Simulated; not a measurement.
# Settings compared: FeBr₂

input.yaml:

```yaml
crystal:
  lattice:
    - [3.787627, 0.0, 0.0]
    - [-1.893813, 3.280186, 0.0]
    - [0.0, 0.0, 6.248571]
  atoms:
    - { symbol: Fe, position: [0.0, 0.0, 0.0] }
    - { symbol: Br, position: [0.33333, 0.66667, 0.25] }
    - { symbol: Br, position: [0.66667, 0.33333, 0.75] }
  symmetry: { tolerance: 0.0003 }
kpoints:
  mp_grid: { grid: [6, 6, 3], shift: [0, 0, 0] }
magnetization:
  spin_polarized: false
scf:
  occupations: { method: fermi_dirac }
hamiltonian:
  pseudopotentials: { kind: paw }
  xc: r2scan
  hubbard:
    projectors: all-electron-ortho-atomic
    sites: [{ species: Br, l: p, u_eff: 4.91 }]
basis:
  ecutwfc: 500
output:
  forces: true
  stress: true
  eigenvalues: true
  write_density: true
  write_potential: true
  elf: true
  volumetric_format: npy
```

Run with:

```bash
dft run input.yaml --threads 1 --pin off --max-ram 2560MiB --backend cpu --events-out ev --progress --plain --runs-dir out
```

Origin of the cell: a database entry, scaled a little.

The smearing width isn't typed, so it takes its default of 0.1 eV.

Output of this run (shortened):

```
Warning: the atoms were moved onto the symmetric positions of the space group found under crystal.symmetry.tolerance 3.0e-4 (fractional; no operation is sought that the atoms, as they stand i […]
Fe: projections on atomic orbitals take those of the free atom [Ne] 3s2 3p6 3d6 4s2, of charge +0.00 (hamiltonian.pseudopotentials.projection_atoms); the dataset's partial waves leave at most […]
Br: projections on atomic orbitals take those of the free atom [Ar 3d10] 4s2 4p5, of charge +0.00 (hamiltonian.pseudopotentials.projection_atoms); the dataset's partial waves leave at most 2. […]
Pseudopotentials: kind: paw
Pseudopotential: Fe, paw, valence charge 16, recommended cutoff 500 eV (meta_gga), Fe.paw
Pseudopotential: Br, paw, valence charge 7, recommended cutoff 500 eV (meta_gga), Br.paw
Functional definition: r2SCAN
  exchange = r2scan_x(k0 = k0, k1 = k1, a1 = a1)
  correlation = r2scan_c
Crystal: 3 atoms, lattice volume = 77.633 Å³
Basis set: ecut = 500 eV, 1967 PW (Γ), exchange–correlation on 120×120×192 points (64 copies of the dense FFT grid, shifted against one another)
[… 10 lines left out …]
Initial density: superposition of atomic densities (chi_scale 0.1, normalization cell, long waves of neutral atoms under a Hubbard term (reshape's long-wave potential 0.19 eV rms, cloud 2.52 Å wide))
Functional: x = r2scan, c = r2scan; τ floored in thin density (d = 2e-4 eV/Å³)
SCF iter   1: F=—  HF=-10077.531186 eV  Δρ=3.58e-1  dr2=1.26e2  dr2_τ=1.14e0
SCF iter   2: F=—  HF=-10190.696140 eV  Δρ=8.70e-1  dr2=5.33e2  dr2_τ=8.92e0  defer=3  recentre
SCF iter   3: F=—  HF=-10071.442868 eV  Δρ=1.83e-1  dr2=1.89e1  dr2_τ=4.69e-1
SCF iter   4: F=—  HF=-10068.955817 eV  Δρ=7.33e-2  dr2=1.97e0  dr2_τ=2.11e-1
SCF iter   5: F=—  HF=-10069.725291 eV  Δρ=6.77e-2  dr2=2.58e0  dr2_τ=3.66e-2
[… 2 lines left out …]
SCF iter   8: F=—  HF=-10069.346001 eV  Δρ=5.05e-3  dr2=2.12e-2  dr2_τ=1.83e-4
SCF iter   9: F=—  HF=-10069.342905 eV  Δρ=1.48e-3  dr2=1.77e-3  dr2_τ=1.53e-5
SCF iter  10: F=—  HF=-10069.342645 eV  Δρ=1.01e-4  dr2=2.05e-5  dr2_τ=3.04e-7
SCF iter  11: F=—  HF=-10069.342642 eV  Δρ=3.88e-5  dr2=8.16e-7  dr2_τ=5.58e-8
SCF iter  12: F=-10069.342642 eV  HF=-10069.342642 eV  Δρ=8.20e-6  dr2=1.79e-8  dr2_τ=4.68e-9
SCF 1 converged in 12 iterations: F = -10069.342642 eV  dr2 = 1.79e-8
SCF converged after 12 iterations
Free energy (F): -10069.342642 eV
Harris-Foulkes:  -10069.342642 eV  (|F-HF|=2.18e-9)
Internal energy: -10069.341061 eV  (E = F + TS)
E sigma→0 (E₀):  -10069.341852 eV
Entropy (-TS):   -0.001581 eV (-0.527 meV/atom)
Fermi energy:    4.260037 eV
--- Per-component energies (eV) ---
  E_band       = -495.237475
  E_kinetic    = 608.312301
  E_local      = -4277.345225  (includes V_loc(G=0)·N_el)
  E_nonlocal   = 370.777864
  E_hartree    = 1768.439485
  E_xc         = -610.275309
  E_vxc        = -389.289004  (∫ρ·V_xc dr)
  E_hubbard    = 2.208071  (on-site DFT+U / exact-exchange correction)
  E_vhub       = -22.638570  (the Hubbard potential's part of the band-sum identity)
  E_paw        = -5921.432411  (= ΣΔE_a)
  E_vpaw       = -344.406137  (= ΣTr[D̂ρ^β])
  E_aug_tail   = 0.000270  (compensation charges beyond the density's cutoff)
  E_vtau       = 22.478042  (kinetic-family band-sum trace: ∫τ·v_τ [+ j·A + Jᵃ·Aᵃ] dr)
  E_ewald      = -2009.420244
  E_core_change = -0.605862  (= ΣΔE_core)
  E_smearing   = -0.001581  (= −TS)
  Σ components = -10069.342642   (vs F -10069.342642, Δ=0.00e0)
--- Forces (eV/Å), atoms counted from 1 ---
  atom   1  Fe     0.000000     0.000000     0.000000
  atom   2  Br     0.000000     0.000000    -1.652049
  atom   3  Br    -0.000000    -0.000000     1.652049
  max |Σ_I F_I| component: 2.31e-18 eV/Å
--- Stress (GPa, compression-positive) ---
       -6.717705      -0.000000       0.000000
       -0.000000      -6.717705       0.000000
        0.000000       0.000000      -9.123576
  P = ⅓ Tr σ = -7.5197 GPa (-75.197 kbar)
Occupation matrices written to <dir>
```

The same input was run again with these changes:

1. `scf.convergence.dr2_threshold` default → 1.0e-09; `basis.ecutwfc` 500 → "33.1 Ry"
2. `kpoints.mp_grid.grid` [6, 6, 3] → [5, 5, 2]
3. `hamiltonian.pseudopotentials` { kind: paw } → { kind: paw, source: jth }; `scf.algorithm` default → density_mixing
4. `magnetization` { spin_polarized: false } → { spin_polarized: true, initial_magnetization: 1 }; `scf.max_iter` default → 75; typed moments: none

```
 run                end  SCF iterations  P (GPa)  max force component (eV/Å)  moment (μB)  ΔE(σ→0) (meV/atom)
base          converged              12    -7.52                       1.652            –                   0
   1          converged              14    -7.52                       1.653            –                1.61
   2          converged              12    -7.52                       1.653            –                0.18
   3          converged              10    -7.60                       1.659            –                   –
   4  SCF not converged              75        –                           –            –                   –
```

Energies are compared only where functional, datasets, charge and starting cell are the same.

Run 1: the cutoff lies below the datasets' advice.
Run 3: the cutoff lies below the datasets' advice.

The base run ran for 10 s on 1 thread of Intel(R) Xeon(R) Platinum 8259CL CPU @ 2.50GHz (Skylake/Cascade Lake) (shared host), peak memory 0.59 GiB, from the program's own first density.
